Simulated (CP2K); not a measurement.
# MnAlGe under changes of volume

One of the cells (15.148 Å³/atom); the others are scaled copies at fixed shape and fractional positions:

```xyz
6
Lattice="3.9140 0.0000 0.0000 0.0000 3.9140 0.0000 0.0000 0.0000 5.9330" Properties=species:S:1:pos:R:3 pbc="T T T"
Ge    0.0000    1.9570    4.2718
Ge    1.9570    0.0000    1.6612
Mn    1.9570    1.9570    0.0000
Mn    0.0000    0.0000    0.0000
Al    0.0000    1.9570    1.6197
Al    1.9570    0.0000    4.3133
```

```yaml
Program: CP2K 2026.2
Functional: PBEsol
Potentials_or_basis: POTENTIAL_UZH Ge GTH-PBE-q4, Al GTH-PBE-q3; GTH_POTENTIALS Mn GTH-PBE-q15; TZVP-MOLOPT-PBE-GTH, TZVP-MOLOPT-SR-GTH basis
Density_cutoff: 6803 eV
k_mesh: 7 × 7 × 5
Occupations: fermi-dirac, width 0.05 eV
Spin: collinear spin, ferromagnetic start
Starting_moments: "[0.0, 0.0, 4.0, 4.0, 0.0, 0.0] μB"
```

```csv
volume (Å³/atom),energy over the lowest point (meV/atom),pressure (GPa),moment (μB per cell),largest force (eV/Å)
14.239,10.45,5.8,3.43,1.082
14.542,?,?,?,?
14.845,0.00,0.1,3.55,0.910
15.148,2.20,-2.2,3.68,0.863
15.451,8.25,-4.1,3.85,0.826
15.754,17.56,-5.7,4.07,0.791
16.057,29.45,-7.1,4.25,0.743
```

Q: What does the run at 14.542 Å³/atom give?

A: Energy over the lowest point 2.46 meV/atom; pressure 2.7 GPa; moment 3.48 μB per cell; largest force 0.986 eV/Å.

Worked out: A Birch-Murnaghan fit of order 3 (a polynomial in V^(-2/3)) to the other rows has its minimum at 14.84 Å³/atom with B0 = V·E''(V) = 120 GPa (rough, since the energies scatter) at fixed shape and positions, which overstates the stiffness. It gives 2.45 meV/atom at 14.542 Å³/atom, against the run's 2.46, and -dE/dV = 2.7 GPa, against 2.7. A parabola through the other rows of the moment, of slope 0.233 μB per Å³/atom there, gives 3.48 μB, against the run's 3.48.

Energies are extrapolated to zero smearing.

Caveats: the potentials were made for another functional, which shifts forces and pressure; the basis of atomic orbitals isn't converged, which shifts pressures, moduli and gaps.

Cost: 7 timed runs behind this (PBEsol single point; inputs of 6 atoms) took 92 s to 8.8 min of wall time each (median 1.9 min), on 3 MPI ranks of Arm Neoverse V1. Launch command: `OMP_NUM_THREADS=1 mpirun -n 3 cp2k.psmp -i mnalge_eos.inp -o mnalge_eos.out`. The hosts were shared, so the times are rough.
